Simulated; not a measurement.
**GdSe: levels along high-symmetry lines**

```
Gd Se
1.0
     0.00000    2.88550    2.88550
     2.88550    0.00000    2.88550
     2.88550    2.88550    0.00000
Gd Se
1 1
Direct
  0.00000 0.00000 0.00000
  0.50000 0.50000 0.50000
```

Atoms are numbered in the order listed.

The cell is COD entry 9008640, as deposited and not checked against the literature; nothing was relaxed.

Semilocal functionals without a Hubbard term describe localised f shells poorly; where the shell is localised, the real material differs.

Other magnetic orders may lie lower; this is the state that the run reached.

No spin–orbit coupling, which matters for the heavy atoms here.

All numbers below come from an electronic-structure code, DFT, PBE, all-electron LAPW, scalar-relativistic.

Sampling and basis: a Γ-centred 12×12×12 k mesh, Fermi–Dirac smearing of 0.05 eV, basis error target 0.25 meV/atom, spin-polarised from start moments Gd1 7 μB, ending with a cell moment of 6.79 μB.

Points in fractions of the reciprocal vectors of this cell: Γ (0, 0, 0), X (0.5, 0, 0.5), U (0.625, 0.25, 0.625), K (0.375, 0.375, 0.75), L (0.5, 0.5, 0.5), W (0.5, 0.25, 0.75). The path joins them by straight lines in the order Γ–X–U–K–Γ–L–W–X; legs that retrace an earlier one aren't tabulated. Energies are in eV from the Fermi level.

**Question.** Metal or insulator at this level of theory?

**Answer.** No gap opens: metallic or semimetallic.

**Question.** Tabulate bands 23 to 30 of the spin-down channel, counted from the lowest band of the run, along the path.

**Answer.** 
```
k (1/Å)  point  band 23  band 24  band 25  band 26  band 27  band 28  band 29  band 30
   0.00      Γ   -14.86    -3.02    -3.02    -3.02     0.25     0.47     0.47     0.47
   0.16          -14.78    -3.51    -3.09    -3.09     0.09     0.43     0.43     0.48
   0.31          -14.59    -4.40    -3.24    -3.24    -0.28     0.42     0.42     0.50
   0.47          -14.38    -5.08    -3.39    -3.39    -0.71     0.42     0.42     0.47
   0.62          -14.26    -5.33    -3.48    -3.48    -1.11     0.42     0.43     0.43
   0.78          -14.27    -5.18    -3.52    -3.52    -1.43     0.40     0.45     0.45
   0.93          -14.33    -4.85    -3.52    -3.52    -1.62     0.40     0.44     0.46
   1.09      X   -14.36    -4.68    -3.52    -3.52    -1.69     0.40     0.44     0.47
   1.14          -14.35    -4.68    -3.57    -3.54    -1.64     0.40     0.44     0.47
   1.20          -14.33    -4.67    -3.72    -3.58    -1.52     0.40     0.44     0.46
   1.25          -14.30    -4.67    -3.93    -3.66    -1.34     0.39     0.43     0.46
   1.31          -14.25    -4.65    -4.17    -3.75    -1.12     0.39     0.43     0.46
   1.36          -14.20    -4.64    -4.43    -3.86    -0.88     0.38     0.43     0.46
   1.42          -14.14    -4.69    -4.62    -3.97    -0.63     0.37     0.42     0.46
   1.47      U   -14.07    -4.93    -4.59    -4.08    -0.38     0.35     0.42     0.45
   1.57          -14.04    -5.06    -4.56    -4.16    -0.22     0.34     0.42     0.45
   1.66          -14.01    -5.16    -4.52    -4.26    -0.03     0.30     0.42     0.45
   1.76          -13.99    -5.22    -4.47    -4.35     0.12     0.23     0.43     0.45
   1.85          -13.99    -5.22    -4.47    -4.35     0.12     0.23     0.43     0.45
   1.95          -14.01    -5.16    -4.52    -4.26    -0.03     0.30     0.42     0.45
   2.05          -14.04    -5.06    -4.56    -4.16    -0.22     0.34     0.42     0.45
   2.14      K   -14.07    -4.93    -4.59    -4.08    -0.38     0.35     0.42     0.45
   2.31          -13.91    -5.54    -4.47    -4.37     0.14     0.29     0.40     0.45
   2.47          -13.87    -5.81    -4.50    -4.27     0.20     0.31     0.38     0.46
   2.64          -13.98    -5.67    -4.42    -4.00     0.08     0.36     0.37     0.47
   2.80          -14.24    -5.14    -4.14    -3.67    -0.02     0.37     0.39     0.50
   2.97          -14.54    -4.33    -3.69    -3.34    -0.02     0.38     0.40     0.50
   3.13          -14.77    -3.46    -3.23    -3.10     0.11     0.42     0.43     0.49
   3.30      Γ   -14.86    -3.02    -3.02    -3.02     0.25     0.47     0.47     0.47
   3.43          -14.80    -3.30    -3.13    -3.13     0.15     0.43     0.43     0.48
   3.56          -14.63    -3.95    -3.43    -3.43     0.03     0.40     0.40     0.49
   3.70          -14.38    -4.70    -3.79    -3.79    -0.02     0.38     0.38     0.49
   3.83          -14.10    -5.40    -4.12    -4.12     0.00     0.37     0.37     0.50
   3.97          -13.85    -5.97    -4.39    -4.39     0.06     0.37     0.37     0.48
   4.10          -13.66    -6.33    -4.55    -4.55     0.13     0.37     0.37     0.47
   4.24      L   -13.59    -6.46    -4.61    -4.61     0.15     0.36     0.36     0.47
   4.35          -13.62    -6.40    -4.60    -4.59     0.15     0.36     0.37     0.47
   4.46          -13.68    -6.23    -4.57    -4.54     0.16     0.34     0.38     0.46
   4.57          -13.78    -5.96    -4.53    -4.46     0.17     0.31     0.39     0.45
   4.68          -13.88    -5.64    -4.49    -4.40     0.17     0.26     0.41     0.45
   4.79          -13.97    -5.30    -4.46    -4.36     0.17     0.21     0.43     0.44
   4.90          -14.03    -5.02    -4.44    -4.39     0.16     0.17     0.44     0.45
   5.01      W   -14.06    -4.88    -4.43    -4.43     0.16     0.16     0.45     0.45
   5.09          -14.07    -4.82    -4.51    -4.33    -0.01     0.26     0.44     0.45
   5.16          -14.12    -4.66    -4.58    -4.20    -0.29     0.32     0.44     0.45
   5.24          -14.18    -4.62    -4.41    -4.04    -0.64     0.36     0.44     0.46
   5.32          -14.24    -4.65    -4.11    -3.88    -1.02     0.38     0.43     0.46
   5.40          -14.30    -4.67    -3.82    -3.71    -1.35     0.39     0.43     0.46
   5.47          -14.34    -4.68    -3.60    -3.57    -1.60     0.40     0.44     0.46
   5.55      X   -14.36    -4.68    -3.52    -3.52    -1.69     0.40     0.44     0.47
```

Time and hardware: the run behind this (2 atoms in its input) took 2.3 min of wall time on one thread of Arm Neoverse V1. Launch command: `dft run input.yaml --threads 1 --pin off --max-ram 3072MiB --backend cpu --events-out ev --progress --plain --runs-dir out`. The host was shared, so the time is rough. The program was a development build.
